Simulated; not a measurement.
Crystal: B2W.

```
W B
1.0
     3.02000    0.00000    0.00000
    -1.51000    2.61540    0.00000
     0.00000    0.00000    3.05000
W B
1 2
Cartesian
  0.0000 0.0000 0.0000
  1.5100 0.8718 1.5250
  0.0000 1.7436 1.5250
```

* Program: an electronic-structure code
* Task: relaxation of cell and atoms
* Functional: revPBE
* Potentials or basis: built-in PAW
* Cutoff: 420 eV (not typed: the program's choice for these potentials)
* k mesh: 10 × 10 × 9
* Occupations: fermi-dirac, width 0.05 eV
* Spin: no spin polarisation

At the start: volume 8.03 Å³/atom.

Question: Where does the relaxation end?

Answer: It ends after 10 steps and the volume is 8.95 Å³/atom (+11.4 %); space group P6/mmm (No. 191, to 0.05 Å).

Step by step:
```tsv
step	energy change (eV)	largest force (eV/Å)	volume (Å³)
1	0.0000	0.0000	24.09
2	-0.3329	0.0000	26.13
3	-0.3657	0.0000	26.67
4	-0.3777	0.0000	27.00
5	-0.3819	0.0000	26.86
6	-0.3820	0.0000	26.82
7	-0.3821	0.0000	26.82
8	-0.3889	0.0000	26.82
9	-0.3889	0.0000	26.84
10	-0.3890	0.0000	26.84
```

Final structure:
```xyz
3
Lattice="3.0384 0.0000 0.0000 -1.5192 2.6313 0.0000 0.0000 0.0000 3.3571" Properties=species:S:1:pos:R:3 pbc="T T T"
W     0.0000    0.0000    0.0000
B     1.5192    0.8771    1.6786
B     0.0000    1.7542    1.6786
```

Caveat: the plane-wave basis is chosen anew once the cell has moved, so the energies of steps on either side of that aren't comparable; the PAW data sets come from PBE, with cores solved anew for the run's functional, which leaves a small shift of forces and pressure.

Time and hardware: the revPBE cell relaxation behind this (3 atoms in its input) took 7.8 s on 2 threads of Arm Neoverse V2, with a peak memory of 0.32 GiB. Command: `dft run input.yaml --threads 2 --pin off --max-ram 5632MiB --backend cpu --events-out ev --progress --plain --runs-dir out`. The host was shared with other jobs. The program was a development build.
